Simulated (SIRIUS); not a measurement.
The system is CaCl2.

```xyz
6
Lattice="6.4052 0.0000 0.0000 0.0000 6.4052 0.0000 0.0000 0.0000 4.1843" Properties=species:S:1:pos:R:3 pbc="T T T"
Ca    0.0000    0.0000    0.0000
Ca    3.2026    3.2026    2.0922
Cl    1.2605    5.1447    2.0922
Cl    1.9421    1.9421    0.0000
Cl    5.1447    1.2605    2.0922
Cl    4.4631    4.4631    0.0000
```

The cell comes from a database or a generator and needn't be the stable form of this composition.

Base run:

| Item | Value |
| --- | --- |
| Program | SIRIUS 7.12.0 |
| Functional | LDA |
| Potentials or basis | all-electron FP-LAPW |
| Cutoff | 158 eV |
| Basis | apw+lo standard |
| k mesh | 4 × 4 × 7 |
| Occupations | fermi-dirac, width 0.05 eV |
| Spin | no spin polarisation |

Its results: band gap on the k mesh 5.05 eV, direct; largest force 0.082 eV/Å.

The run is repeated on the same cell with these changes: functional from LDA to PBEsol. What comes out?

Band gap on the k mesh 5.23 eV, direct; largest force 0.053 eV/Å.

Wall time of the runs with 6 atoms in the input: LDA band structure, 8.6 min; PBEsol band structure, 9.5 min. They ran on one thread of Arm Neoverse V1. This isn't a like-for-like benchmark. The hosts were shared, so the times are rough.
